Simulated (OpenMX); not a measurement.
Something may be wrong with this OpenMX 3.8.5 calculation of CsH.

File CsH.dat:

```
System.CurrrentDirectory             ./
System.Name                          CsH
DATA.PATH                            ./DFT_DATA13
level.of.stdout                      1
level.of.fileout                     0
Species.Number                       2
<Definition.of.Atomic.Species
  Cs  Cs12.0-s3p2d2          Cs_PBE13
  H   H6.0-s2p1              H_PBE13
Definition.of.Atomic.Species>

Atoms.Number                         2
Atoms.SpeciesAndCoordinates.Unit     Ang
<Atoms.SpeciesAndCoordinates
    1  Cs    0.0000000000    0.0000000000    0.0000000000   4.500  4.500
    2  H     1.8834010500    1.8834010500    1.8834010500   0.500  0.500
Atoms.SpeciesAndCoordinates>

Atoms.UnitVectors.Unit               Ang
<Atoms.UnitVectors
     3.7668021000    0.0000000000    0.0000000000
     0.0000000000    3.7668021000    0.0000000000
     0.0000000000    0.0000000000    3.7668021000
Atoms.UnitVectors>

scf.XcType                           GGA-PBE
scf.SpinPolarization                 off
scf.ElectronicTemperature            580.226
scf.energycutoff                     300.0
scf.maxIter                          100
scf.EigenvalueSolver                 band
scf.Mixing.Type                      rmm-diisk
scf.Init.Mixing.Weight               0.05
scf.Min.Mixing.Weight                0.001
scf.Max.Mixing.Weight                0.3
scf.Mixing.History                   25
scf.Mixing.StartPulay                8
scf.criterion                        1.0e-8
MD.Type                              nomd
Band.dispersion                      on
Band.Nkpath                          6
<Band.kpath
   11   0.000000  0.000000  0.000000    0.000000  0.500000  0.000000  G X
   11   0.000000  0.500000  0.000000    0.500000  0.500000  0.000000  X M
   15   0.500000  0.500000  0.000000    0.000000  0.000000  0.000000  M G
   18   0.000000  0.000000  0.000000    0.500000  0.500000  0.500000  G R
   15   0.500000  0.500000  0.500000    0.000000  0.500000  0.000000  R X
   11   0.500000  0.500000  0.000000    0.500000  0.500000  0.500000  M R
Band.kpath>

scf.Kgird                            7 7 7
```

Potentials or basis: OpenMX 2013 PBE set, Cs12.0-s3p2d2, H6.0-s2p1, grid cutoff 300 Ry.

Command:

```console
$ openmx CsH.dat -nt 1 > CsH.std
```

CsH.out:

```text
Required cutoff energy (Ryd) for 3D-grids = 300.0000
      Used cutoff energy (Ryd) for 3D-grids = 311.6567, 311.6567, 311.6567
  Num. of grids of a-, b-, and c-axes = 40, 40, 40

  Num.Grid1.    40
  Num.Grid2.    40
  Num.Grid3.    40

  Cell_Volume =    360.674068578050 (Bohr^3)
  GridVol     =      0.005635532322 (Bohr^3)
  Cell vectors (bohr) of the grid cell (gtv)
    gtv_a =  0.177955595555,  0.000000000000,  0.000000000000
    gtv_b =  0.000000000000,  0.177955595555,  0.000000000000
    gtv_c =  0.000000000000,  0.000000000000,  0.177955595555
    |gtv_a| =  0.177955595555
    |gtv_b| =  0.177955595555
    |gtv_c| =  0.177955595555

[... 167 lines left out ...]
  dyz         1    0.028752539  0.028752539   0.057505078   0.000000000
   sum over m      0.089327423  0.089327423   0.178654847   0.000000000
   sum over m+mul  0.259214249  0.259214249   0.518428497   0.000000000

    2    H          Up spin      Down spin     Sum           Diff
            multiple
  s           0    0.636872180  0.636872180   1.273744359   0.000000000
   sum over m      0.636872180  0.636872180   1.273744359   0.000000000
  s           1   -0.001169377 -0.001169377  -0.002338754   0.000000000
   sum over m     -0.001169377 -0.001169377  -0.002338754   0.000000000
   sum over m+mul  0.635702802  0.635702802   1.271405605   0.000000000
  px          0    0.001209188  0.001209188   0.002418375   0.000000000
  py          0    0.001209205  0.001209205   0.002418411   0.000000000
  pz          0    0.001209205  0.001209205   0.002418409   0.000000000
   sum over m      0.003627598  0.003627598   0.007255195   0.000000000
   sum over m+mul  0.003627598  0.003627598   0.007255195   0.000000000

***********************************************************
       xyz-coordinates (Ang) and forces (Hartree/Bohr)
***********************************************************

<coordinates.forces
  2
    1    Cs     0.00000   0.00000   0.00000   0.000000000001 -0.000000000000 -0.000000000000
    2     H     1.88340   1.88340   1.88340  -0.000000000001 -0.000000000000  0.000000000000
coordinates.forces>

***********************************************************
       Fractional coordinates of the final structure
***********************************************************

     1     Cs     0.00000000000000   0.00000000000000   0.00000000000000
     2      H     0.50000000000000   0.50000000000000   0.50000000000000
```

Diagnose the run.

The run converged. The input holds a flaw that was put in on purpose: misspelt keyword (scf.Kgrid = scf.Kgird). The program doesn't stop on it, so the numbers can't be trusted though the run ends normally.

Time and hardware: the PBE+D3 band structure behind this (2 atoms in its input) took 3 min of wall time on one thread of Arm Neoverse V1. The host was shared, so the time is rough.
